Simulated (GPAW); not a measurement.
Runs of GPAW 26.7.0 on FeO (Wuestite). Symmetry: Fm-3m, No. 225, cubic system. The conventional cell has a = 4.311 Å, b = 4.311 Å, c = 4.311 Å, α = 90.00°, β = 90.00°, γ = 90.00°. Fe (site symmetry m-3m) has 6 O at 2.16 Å as nearest neighbours. O (site symmetry m-3m) is surrounded by 6 Fe at 2.16 Å. 

| task | level | potentials or basis | U | cell | smearing | band path | band points | optimizer | fmax | max steps | gap on the mesh (eV) | pressure (GPa) | moment (μB) |
| --- | --- | --- | --- | --- | --- | --- | --- | --- | --- | --- | --- | --- | --- |
| single point | PBE | GPAW PAW data sets (gpaw-data 1.2.1), pw | - | as given | gaussian 0.012 eV | - | - | - | - | - | none | 0.8 | 4.00 |
| band structure | PBEsol+U | PAW data sets generated in the run's folder for this functional, pw | Fe d U = 8 eV | as given | fermi-dirac 0.05 eV | GXWKGLUWLK,UX | 100 | - | - | - | - | -2.4 | (a) |
| single point | PBE | GPAW PAW data sets (gpaw-data 1.2.1), pw | - | as given | gaussian 0.014 eV | - | - | - | - | - | none | 0.8 | 4.00 |
| relaxation of cell and atoms | revPBE | the program's PAW data sets (release 1.2.1) made for this functional, pw | - | relaxed | fermi-dirac 0.05 eV | - | - | FIRE | 0.05 eV/Å | 40 | none | 0.4 | 4.00 |

Alike in all rows: spin collinear, ferromagnetic start; k mesh 11 × 11 × 11; cutoff (eV) 800.

Task: Estimate the missing entries.

Result: (a) 4.04.

Caveats: a cell with one magnetic atom can't hold antiferromagnetic order, which such compounds often take; semilocal functionals often make such compounds metallic where correlation or magnetic order opens a gap, which also shifts bond lengths (some runs); each step starts from the last one's moments, so a moment once lost doesn't come back (some runs); the real-space grid changes only in steps as the cell moves (some runs).

A k mesh can miss the band edges.

A gap of «none» marks a metal or a gap under the smearing width.

Not every run made on this cell is shown here.

Wall times with 2 atoms in the input: PBE single point (2 runs), 32 s each on one thread of Arm Neoverse V1; PBEsol+U band structure, 47 s on one thread of Intel Xeon 6975P-C (Granite Rapids); revPBE cell relaxation, 90 s on one thread of Intel Xeon Platinum 8488C (Sapphire Rapids). The times give a sense of scale, and aren't a controlled comparison. The hosts were shared with other jobs, which can slow a run.
